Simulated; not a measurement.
**Deforming ZrIr$_{3}$**

```
CELL_PARAMETERS angstrom
3.94000 0.00000 0.00000
0.00000 3.94000 0.00000
0.00000 0.00000 3.94000
ATOMIC_POSITIONS crystal
Zr 0.00000 0.00000 0.00000
Ir 0.00000 0.50000 0.50000
Ir 0.50000 0.00000 0.50000
Ir 0.50000 0.50000 0.00000
```

Atoms are numbered in the order listed.

The cell comes from COD entry 1523584, which wasn't checked; take it as a given geometry.

Spin polarisation is left out, and whether a magnetic state lies lower isn't shown here.

Spin–orbit coupling is left out, though it moves levels of the heavy atoms by tenths of an eV or more.

All numbers below come from an electronic-structure code, DFT, LDA, all-electron PAW with datasets made for the crystal, scalar-relativistic.

The runs use a Γ-centred 9×9×9 k mesh, Fermi–Dirac smearing of 0.03 eV, cutoff 260 eV (chosen by the program for this cell), no spin polarisation.

The unchanged cell is at -6.70 GPa.

In a metal, stresses and small energies carry noise from the k mesh.

x, y and z are the Cartesian axes of the cell as listed; fractional coordinates follow a strain, and an engineering shear is twice the off-diagonal strain component.

Problem. One change gave: energy change +12 meV/atom; stress change (xx, yy, zz, yz, xz, xy) 0.44, 0.44, 0.44, 4.24, 4.24, 4.24 GPa, compression positive. Which change was it?
A. equal xy, yz and zx engineering shear strains of +2 %
B. equal xy, yz and zx engineering shear strains of +1 %
C. equal xy, yz and zx engineering shear strains of -2 %
D. equal xy, yz and zx engineering shear strains of -1 %

Solution. C. For equal xy, yz and zx engineering shear strains of -1 %: energy change +3 meV/atom; stress change (xx, yy, zz, yz, xz, xy) 0.11, 0.11, 0.11, 2.13, 2.13, 2.13 GPa, compression positive. For equal xy, yz and zx engineering shear strains of +1 %: energy change +3 meV/atom; stress change (xx, yy, zz, yz, xz, xy) 0.11, 0.11, 0.11, -2.14, -2.14, -2.14 GPa, compression positive. For equal xy, yz and zx engineering shear strains of +2 %: energy change +12 meV/atom; stress change (xx, yy, zz, yz, xz, xy) 0.44, 0.44, 0.44, -4.28, -4.28, -4.28 GPa, compression positive.

Run times: 5 timed runs behind this (inputs of 4 atoms) took 37 to 50 s of wall time each (median 45 s), on one thread of Arm Neoverse V2. Launch command: `dft run input.yaml --threads 1 --pin off --max-ram 4096MiB --backend cpu --events-out ev --progress --plain --runs-dir out`. The hosts were shared, and the program was a development build.
